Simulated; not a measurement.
Runs of the program on TePb. Symmetry: Fm-3m, No. 225, cubic system. The conventional cell has a = 6.462 Å, b = 6.462 Å, c = 6.462 Å, α = 90.00°, β = 90.00°, γ = 90.00°. Around Pb (site symmetry m-3m) lie 6 Te at 3.23 Å. Around Te (site symmetry m-3m) lie 6 Pb at 3.23 Å.

```csv
task,level,cell,k mesh,cutoff (eV),smearing,basis error allowed,mesh quality,pressure (GPa),relaxed volume (Å³/atom)
single point,RPBE,as given,7 × 7 × 7,179,gaussian 0.1 eV,0.001 eV/atom,not flagged,(a),-
single point,PBE,as given,4 × 4 × 4,164,fermi-dirac 0.03 eV,0.002 eV/atom,coarse,2.2,-
elastic constants,PBE,as given,5 × 5 × 5,194,fermi-dirac 0.05 eV,0.001 eV/atom,not flagged,2.1,-
relaxation of cell and atoms,revPBE+D4,relaxed,7 × 7 × 7,-,fermi-dirac 0.05 eV,0.001 eV/atom,not flagged,0.0,(b)
single point,PBE,as given,7 × 7 × 7,179,gaussian 0.024 eV,0.001 eV/atom,not flagged,2.1,-
relaxation of cell and atoms,RPBE,relaxed,7 × 7 × 7,-,fermi-dirac 0.05 eV,0.001 eV/atom,not flagged,0.0,36.85
relaxation of cell and atoms,RPBE+D3(BJ),relaxed,7 × 7 × 7,-,fermi-dirac 0.05 eV,0.001 eV/atom,not flagged,0.0,26.98
```

Alike in all rows: potentials or basis all-electron LAPW, scalar-relativistic; no spin polarisation.

**Question.** Estimate the missing entries.

**Answer.** (a) 3.7; (b) 33.93.

Caveats: some runs use coarse meshes; the volume moved by over 15 % (some runs); the volume moved by -20 % from the deposited cell, more than functionals usually miss (some runs).

Wall times with 2 atoms in the input: PBE single point (2 runs), 1.7 to 3.5 s each; RPBE single point, 3.5 s; revPBE+D4 cell relaxation, 8 s; RPBE cell relaxation, 13 s; RPBE+D3(BJ) cell relaxation, 16 s; PBE elastic-constant run, 20 s. They ran on one thread of Intel Xeon 6975P-C (Granite Rapids). This isn't a like-for-like benchmark. The hosts were shared, and the program was a development build.
